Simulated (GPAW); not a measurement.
# WO3 (Pm-3m) in GPAW: reference runs

Aim: a first look at WO3 with PBEsol, on the cell as given.

All numbers are computed with GPAW 26.7.0; they aren't measurements. Logs are shortened: lines on timing, memory, paths and dates and some standing lists are left out, and cuts for length are marked. The log counts tension as positive stress, the text compression.

## 1. The crystal as given

The structure is cubic, space group Pm-3m (No. 221). Conventional cell: a = 3.806 Å, b = 3.806 Å, c = 3.806 Å, α = 90.00°, β = 90.00°, γ = 90.00°. Around W (site symmetry m-3m) lie 6 O at 1.90 Å. O (site symmetry 4/mmm) is surrounded by 2 W at 1.90 Å.

The cell comes from a database or a generator and needn't be the stable form of this composition.

## 2. Single point, PBEsol

run.py

```python
from ase import Atoms
from ase.dft.bandgap import bandgap
from ase.io import write
from ase.units import Bohr, GPa
from gpaw import GPAW, PW, setup_paths
from gpaw.elf import elf_from_dft_calculation

setup_paths.insert(0, '.')

atoms = Atoms(['W', 'O', 'O', 'O'],
              cell=[[3.80620475, 0.0, 0.0],
                    [0.0, 3.80620475, 0.0],
                    [0.0, 0.0, 3.80620475]],
              scaled_positions=[[0.0, 0.0, 0.0],
                                [0.5, 0.0, 0.0],
                                [0.0, 0.5, 0.0],
                                [0.0, 0.0, 0.5]],
              pbc=True)

calc = GPAW(mode=PW(800),
            xc='PBEsol',
            kpts={'size': (7, 7, 7), 'gamma': True},
            occupations={'name': 'fermi-dirac', 'width': 0.05},
            nbands=30,
            convergence={'density': 1e-05, 'energy': 1e-05},
            maxiter=150,
            txt='gpaw.txt')
atoms.calc = calc
energy = atoms.get_potential_energy()
forces = atoms.get_forces()
stress = atoms.get_stress()
calc.write('gs.gpw')
write('result.traj', atoms)
print(f'Energy: {energy:.6f} eV')
print('Forces (eV/A):')
print(forces.round(4))
print('Stress (GPa):', (stress / GPa).round(3))
print('Fermi level:', round(calc.get_fermi_level(), 4), 'eV')
print(f'Gap: {bandgap(calc)[0]:.4f} eV, direct: {bandgap(calc, direct=True)[0]:.4f} eV')

# fields on the real-space grid
write('density.cube', atoms, data=calc.get_pseudo_density() * Bohr**3)
write('potential.cube', atoms, data=calc.get_electrostatic_potential())
write('elf.cube', atoms, data=elf_from_dft_calculation(calc).data)
```

Potentials or basis: PAW data sets generated in the run's folder for this functional, pw.

On the command line:

```bash
> gpaw-setup -f PBEsol O W
> OMP_NUM_THREADS=1 python run.py
```

gpaw.txt:

```text
__  _  _
 | _ |_)|_||  |
 |__||  | ||/\| - 26.7.0

Input parameters:
  mode=PW(ecut=800.0),
  convergence={'density': 1e-05, 'energy': 1e-05},
  kpts=MonkhorstPack(size=(7, 7, 7), gamma=True),
  maxiter=150,
  nbands=30,
  occupations=Occupations(name='fermi-dirac', width=0.05),
  xc=XC(name='PBEsol')

Diagonalizing LCAO Hamiltonian
Converting LCAO to pw mode
   .--------.
  /|        |
 * |        |
 | |        |
 | |        |
 O .--------.
 |O        /
 W---O----*

Atoms  # Å, Bohr magnetons
|   | symbol |        x |        y |        z |    initial magnetic moments |
|---|--------|----------|----------|----------|-----------------------------|
| 0 |      W | 0.000000 | 0.000000 | 0.000000 | ( 0.0000,  0.0000,  0.0000) |
| 1 |      O | 1.903102 | 0.000000 | 0.000000 | ( 0.0000,  0.0000,  0.0000) |
| 2 |      O | 0.000000 | 1.903102 | 0.000000 | ( 0.0000,  0.0000,  0.0000) |
| 3 |      O | 0.000000 | 0.000000 | 1.903102 | ( 0.0000,  0.0000,  0.0000) |

Unit cell  # Å
| periodic |        x |        y |        z |  lengths |    angles |
|----------|----------|----------|----------|----------|-----------|
|      yes | 3.806205 | 0.000000 | 0.000000 | 3.806205 | 90.000000 |
|      yes | 0.000000 | 3.806205 | 0.000000 | 3.806205 | 90.000000 |
|      yes | 0.000000 | 0.000000 | 3.806205 | 3.806205 | 90.000000 |

Number of symmetries: 48
Symmetry operations  # r_c * U_cc + t_c -> r_c
|    | kind |            matrix            |
|----|------|------------------------------|
|  0 |  E   |  1, 0, 0,  0, 1, 0,  0, 0, 1 |
|  1 |  σ   |  1, 0, 0,  0, 1, 0,  0, 0,-1 |
|  2 |  σ   |  1, 0, 0,  0, 0, 1,  0, 1, 0 |
|  3 |  C4  |  1, 0, 0,  0, 0, 1,  0,-1, 0 |
|  4 |  C4  |  1, 0, 0,  0, 0,-1,  0, 1, 0 |
|  5 |  σ   |  1, 0, 0,  0, 0,-1,  0,-1, 0 |
|  6 |  σ   |  1, 0, 0,  0,-1, 0,  0, 0, 1 |
|  7 |  C2  |  1, 0, 0,  0,-1, 0,  0, 0,-1 |
|  8 |  σ   |  0, 1, 0,  1, 0, 0,  0, 0, 1 |
|  9 |  C2  |  0, 1, 0,  1, 0, 0,  0, 0,-1 |
| 10 |  C3  |  0, 1, 0,  0, 0, 1,  1, 0, 0 |
| 11 |  S6  |  0, 1, 0,  0, 0, 1, -1, 0, 0 |
| 12 |  S6  |  0, 1, 0,  0, 0,-1,  1, 0, 0 |
| 13 |  C3  |  0, 1, 0,  0, 0,-1, -1, 0, 0 |
| 14 |  C4  |  0, 1, 0, -1, 0, 0,  0, 0, 1 |
| 15 |  S4  |  0, 1, 0, -1, 0, 0,  0, 0,-1 |
| 16 |  C3  |  0, 0, 1,  1, 0, 0,  0, 1, 0 |
| 17 |  S6  |  0, 0, 1,  1, 0, 0,  0,-1, 0 |
| 18 |  σ   |  0, 0, 1,  0, 1, 0,  1, 0, 0 |
| 19 |  C4  |  0, 0, 1,  0, 1, 0, -1, 0, 0 |
| 20 |  C2  |  0, 0, 1,  0,-1, 0,  1, 0, 0 |
| 21 |  S4  |  0, 0, 1,  0,-1, 0, -1, 0, 0 |
| 22 |  S6  |  0, 0, 1, -1, 0, 0,  0, 1, 0 |
| 23 |  C3  |  0, 0, 1, -1, 0, 0,  0,-1, 0 |
| 24 |  S6  |  0, 0,-1,  1, 0, 0,  0, 1, 0 |
| 25 |  C3  |  0, 0,-1,  1, 0, 0,  0,-1, 0 |
| 26 |  C4  |  0, 0,-1,  0, 1, 0,  1, 0, 0 |
| 27 |  σ   |  0, 0,-1,  0, 1, 0, -1, 0, 0 |
| 28 |  S4  |  0, 0,-1,  0,-1, 0,  1, 0, 0 |
| 29 |  C2  |  0, 0,-1,  0,-1, 0, -1, 0, 0 |
| 30 |  C3  |  0, 0,-1, -1, 0, 0,  0, 1, 0 |
| 31 |  S6  |  0, 0,-1, -1, 0, 0,  0,-1, 0 |
| 32 |  C4  |  0,-1, 0,  1, 0, 0,  0, 0, 1 |
| 33 |  S4  |  0,-1, 0,  1, 0, 0,  0, 0,-1 |
| 34 |  S6  |  0,-1, 0,  0, 0, 1,  1, 0, 0 |
| 35 |  C3  |  0,-1, 0,  0, 0, 1, -1, 0, 0 |
| 36 |  C3  |  0,-1, 0,  0, 0,-1,  1, 0, 0 |
| 37 |  S6  |  0,-1, 0,  0, 0,-1, -1, 0, 0 |
| 38 |  σ   |  0,-1, 0, -1, 0, 0,  0, 0, 1 |
| 39 |  C2  |  0,-1, 0, -1, 0, 0,  0, 0,-1 |
| 40 |  σ   | -1, 0, 0,  0, 1, 0,  0, 0, 1 |
| 41 |  C2  | -1, 0, 0,  0, 1, 0,  0, 0,-1 |
| 42 |  C2  | -1, 0, 0,  0, 0, 1,  0, 1, 0 |
| 43 |  S4  | -1, 0, 0,  0, 0, 1,  0,-1, 0 |
[... 82 lines left out ...]
    charge:  0.0  # [|e|]
    compensation charges:
      type: gauss
      rc: 0.21  # [Å]
      lmax: 2
    cutoffs:
      filter: 1.17  # [Å]
      core: 0.83  # [Å]
    projectors
    | kind |    occ | energy [eV] | rcut [Å] |
    |------|--------|-------------|----------|
    |   2s |  2.000 |     -23.808 |    0.688 |
    |   2p |  4.000 |      -8.972 |    0.598 |
    |    s |        |       3.404 |    0.688 |
    |    p |        |      18.239 |    0.598 |
    |    d |        |       0.000 |    0.619 |

    Using partial waves for O as LCAO basis

Reference energy: -444744.671983  # eV

eigensolver:
  PPCG
  Converge bands: occupied
  niter=2

density mixing:
  MSR1-Mixer
  Pratt-step length: 0.05
  Maximum mixing coefficient: 0.75
  Old densities: 10
  SVD Regularization: 0.005
  Good broyden scale: 1.0
  Trust region scale: 1.0
  Backstep threshold: 4.0
  History deletion threshold: 6.0
  Fourier metric: weight=20.0, sigma=0.015

occupation numbers:
  Fermi-Dirac:
    width: 0.0500  # eV

poisson solver:
  ecut: 6400.0  # eV

xc functional:
  name: PBEsol with 2 nearest neighbor stencil

convergence criteria:
- Maximum integral of absolute [dens]ity change: 1e-05 electrons / valence electron
- Maximum [total energy] change in last 3 cyles: 1e-05 eV / valence electron
- Maximum integral of absolute [eigenst]ate change: 4e-08 eV^2 / valence electron
maximum number of iterations: 150

SCF iterations
|iter     | |      energy | eigst |  dens |
|---------|-|-------------|-------|-------|
|iter:   1| |  -43.631653 | +0.03 |       |
|iter:   2| |  -41.674413 | -1.89 | -0.77 |
|iter:   3| |  -37.574856 | -0.96 | -0.83 |
|iter:   4| |  -37.436731 | -2.28 | -1.42 |
|iter:   5| |  -37.414290 | -2.85 | -1.65 |
|iter:   6| |  -37.406217 | -3.85 | -2.13 |
|iter:   7| |  -37.406011 | -5.06 | -2.90 |
|iter:   8| |  -37.406021c| -6.73 | -3.56 |
|iter:   9| |  -37.406016c| -7.39 | -3.94 |
|iter:  10| |  -37.406015c| -7.58c| -4.86 |
|iter:  11| |  -37.406015c| -8.75c| -5.54c|

Converged in 11 steps
Energy contributions relative to reference atoms: (reference = -444744.671983)

Energy contributions:
  Kinetic:          22.747670
  Coulomb:         -31.353151
  Zero:              0.821180
  External:          0.000000
  Xc:              -29.621574
  Entropy:          -0.000280
  Spinorbit:         0.000000
  ----------------------------
  Free energy:     -37.406155
  Extrapolated:    -37.406015

dipole moment: (-35.716637, -35.716637, -35.716637)  # |e|*Ang

Fermi level: 3.285
Eigenvalues  # (at kpt = [0.000, 0.000, 0.000])
| band index |      eig [eV] | occ [0-2] |
|------------|---------------|-----------|
|          0 |       -71.604 |     2.000 |
|        ... |               |           |
|          8 |        -0.115 |     2.000 |
|          9 |        -0.115 |     2.000 |
|         10 |         1.824 |     2.000 |
|         11 |         1.824 |     2.000 |
|         12 |         1.824 |     2.000 |
|         13 |         1.966 |     2.000 |
[... 8 lines left out ...]
|         22 |        17.263 |     0.000 |
|         23 |        17.278 |     0.000 |
|        ... |               |           |
|         29 |        24.759 |     0.000 |

Gap: 0.599 eV
Transition (v -> c):
  (s=0, k=19, n=15, [0.43, 0.43, 0.43]) -> (s=0, k=0, n=16, [0.00, 0.00, 0.00])
Direct/indirect transitions are different
Direct gap: 1.583 eV
Transition at: (s=0, k=0, n=15, [0.00, 0.00, 0.00])

Forces  # eV/Ang
|        x |        y |       z |
|----------|----------|---------|
|  0.00000 |  0.00000 | 0.00000 |  # W    0
|  0.00000 |  0.00000 | 0.00000 |  # O    1
| -0.00000 |  0.00000 | 0.00000 |  # O    2
|  0.00000 | -0.00000 | 0.00000 |  # O    3

Stress tensor  # eV/Ang^3
|        x |        y |        z |
|----------|----------|----------|
| 0.011129 | 0.000000 | 0.000000 |
| 0.000000 | 0.011129 | 0.000000 |
| 0.000000 | 0.000000 | 0.011129 |

# Writing to gs.gpw (mode='')
```

Wall time 17 s (1 thread of Intel Xeon 6975P-C (Granite Rapids), shared host); peak memory 0.19 GiB.

Results:

```yaml
Free_energy: -37.4062 eV
Pressure: -1.8 GPa
Band_gap_on_the_k_mesh: 0.60 eV, indirect (least direct gap 1.58 eV)
```

Caveat: spin-orbit coupling is left out, which moves the levels of the heavy elements; an odd mesh through Γ misses points on the zone boundary, where band edges often lie.

## 3. Equation of state, PBEsol

run.py

```python
from ase import Atoms
from ase.eos import EquationOfState
from ase.io import Trajectory
from ase.units import GPa
from gpaw import GPAW, PW, setup_paths

setup_paths.insert(0, '.')

atoms = Atoms(['W', 'O', 'O', 'O'],
              cell=[[3.80620475, 0.0, 0.0],
                    [0.0, 3.80620475, 0.0],
                    [0.0, 0.0, 3.80620475]],
              scaled_positions=[[0.0, 0.0, 0.0],
                                [0.5, 0.0, 0.0],
                                [0.0, 0.5, 0.0],
                                [0.0, 0.0, 0.5]],
              pbc=True)

traj = Trajectory('eos.traj', 'w')
volumes, energies = [], []
for x in [0.94, 0.96, 0.98, 1.0, 1.02, 1.04, 1.06]:
    a = atoms.copy()
    a.set_cell(atoms.cell * x**(1 / 3), scale_atoms=True)
    calc = GPAW(mode=PW(800),
                xc='PBEsol',
                kpts={'size': (7, 7, 7), 'gamma': True},
                occupations={'name': 'fermi-dirac', 'width': 0.05},
                nbands=30,
                convergence={'density': 1e-05, 'energy': 1e-05},
                maxiter=150,
                txt=f'eos-{x:.2f}.txt')
    a.calc = calc
    energies.append(a.get_potential_energy(force_consistent=True))
    volumes.append(a.get_volume())
    p = -a.get_stress()[:3].mean() / GPa
    calc.write(f'eos-{x:.2f}.gpw')
    traj.write(a)
    print(f'{x:.2f} {volumes[-1]:10.4f} A^3 {energies[-1]:14.6f} eV {p:9.3f} GPa', flush=True)

v0, e0, B = EquationOfState(volumes, energies, eos='birchmurnaghan').fit()
print(f'V0 = {v0:.4f} A^3, E0 = {e0:.6f} eV, B0 = {B / GPa:.2f} GPa')
```

Potentials or basis: PAW data sets generated in the run's folder for this functional, pw.

On the command line:

```bash
> gpaw-setup -f PBEsol O W
> OMP_NUM_THREADS=1 python run.py
```

Output:

```text
__  _  _
 | _ |_)|_||  |
 |__||  | ||/\| - 26.7.0

Input parameters:
  mode=PW(ecut=800.0),
  convergence={'density': 1e-05, 'energy': 1e-05},
  kpts=MonkhorstPack(size=(7, 7, 7), gamma=True),
  maxiter=150,
  nbands=30,
  occupations=Occupations(name='fermi-dirac', width=0.05),
  xc=XC(name='PBEsol')

Diagonalizing LCAO Hamiltonian
Converting LCAO to pw mode
   .--------.
  /|        |
 * |        |
 | |        |
 O |        |
 | .--------.
 |/        /
 W----O---*

Atoms  # Å, Bohr magnetons
|   | symbol |        x |        y |        z |    initial magnetic moments |
|---|--------|----------|----------|----------|-----------------------------|
| 0 |      W | 0.000000 | 0.000000 | 0.000000 | ( 0.0000,  0.0000,  0.0000) |
| 1 |      O | 1.864253 | 0.000000 | 0.000000 | ( 0.0000,  0.0000,  0.0000) |
[... 203 lines left out ...]
|iter:   7| |  -37.275139 | -5.82 | -3.16 |
|iter:   8| |  -37.275144c| -6.88 | -3.66 |
|iter:   9| |  -37.275144c| -8.60c| -4.67 |
|iter:  10| |  -37.275144c| -8.36c| -5.14c|

Converged in 10 steps
Energy contributions relative to reference atoms: (reference = -444744.671983)

Energy contributions:
  Kinetic:          45.554695
  Coulomb:         -50.679424
  Zero:              0.808550
  External:          0.000000
  Xc:              -32.958897
  Entropy:          -0.000138
  Spinorbit:         0.000000
  ----------------------------
  Free energy:     -37.275213
  Extrapolated:    -37.275144

dipole moment: (-34.974537, -34.974537, -34.974537)  # |e|*Ang

Fermi level: 3.976
Eigenvalues  # (at kpt = [0.000, 0.000, 0.000])
| band index |      eig [eV] | occ [0-2] |
|------------|---------------|-----------|
|          0 |       -70.695 |     2.000 |
|        ... |               |           |
|          8 |         0.513 |     2.000 |
|          9 |         0.513 |     2.000 |
|         10 |         2.368 |     2.000 |
|         11 |         2.368 |     2.000 |
|         12 |         2.368 |     2.000 |
|         13 |         2.612 |     2.000 |
[... 8 lines left out ...]
|         22 |        18.084 |     0.000 |
|         23 |        18.084 |     0.000 |
|        ... |               |           |
|         29 |        26.035 |     0.000 |

Gap: 0.675 eV
Transition (v -> c):
  (s=0, k=19, n=15, [0.43, 0.43, 0.43]) -> (s=0, k=0, n=16, [0.00, 0.00, 0.00])
Direct/indirect transitions are different
Direct gap: 1.666 eV
Transition at: (s=0, k=0, n=15, [0.00, 0.00, 0.00])

Stress tensor  # eV/Ang^3
|         x |         y |         z |
|-----------|-----------|-----------|
| -0.094113 |  0.000000 |  0.000000 |
|  0.000000 | -0.094113 |  0.000000 |
|  0.000000 |  0.000000 | -0.094113 |

# Writing to eos-0.94.gpw (mode='')
```

stdout:

```text
0.94    51.8328 A^3     -37.275213 eV    15.079 GPa
0.96    52.9356 A^3     -37.358253 eV     8.834 GPa
0.98    54.0384 A^3     -37.400397 eV     3.233 GPa
1.00    55.1412 A^3     -37.406155 eV    -1.783 GPa
1.02    56.2441 A^3     -37.379040 eV    -6.280 GPa
1.04    57.3469 A^3     -37.321884 eV   -10.323 GPa
1.06    58.4497 A^3     -37.239231 eV   -13.927 GPa
V0 = 54.7641 A^3, E0 = -37.408041 eV, B0 = 245.57 GPa
```

eos-0.96.txt:

```text
SCF iterations
|iter     | |      energy | eigst |  dens |
|---------|-|-------------|-------|-------|
|iter:   1| |  -43.506928 | +0.06 |       |
|iter:   2| |  -41.619361 | -1.90 | -0.77 |
|iter:   3| |  -37.494462 | -0.97 | -0.83 |
|iter:   4| |  -37.379175 | -2.39 | -1.47 |
|iter:   5| |  -37.363112 | -2.99 | -1.70 |
[... 50 lines left out ...]
  (s=0, k=19, n=15, [0.43, 0.43, 0.43]) -> (s=0, k=0, n=16, [0.00, 0.00, 0.00])
Direct/indirect transitions are different
Direct gap: 1.641 eV
Transition at: (s=0, k=0, n=15, [0.00, 0.00, 0.00])

Stress tensor  # eV/Ang^3
|         x |         y |         z |
|-----------|-----------|-----------|
| -0.055136 | -0.000000 |  0.000000 |
| -0.000000 | -0.055136 |  0.000000 |
|  0.000000 |  0.000000 | -0.055136 |

# Writing to eos-0.96.gpw (mode='')
```

Run time: 2 min. Hardware: 1 thread of Intel Xeon 6975P-C (Granite Rapids), shared host; peak memory 0.3 GiB.

Results:

| Item | Value |
| --- | --- |
| Equilibrium volume | 13.69 Å³/atom |
| Bulk modulus | 246 GPa |
| Pressure derivative of the bulk modulus | 4.4 |

Energy against volume, from the lowest point:
| volume (Å³/atom) | energy (meV/atom) |
| --- | --- |
| 12.958 | 32.74 |
| 13.234 | 11.98 |
| 13.510 | 1.44 |
| 13.785 | 0.00 |
| 14.061 | 6.78 |
| 14.337 | 21.07 |
| 14.612 | 41.73 |

The run has no spin-orbit coupling, so splittings on W are missing.
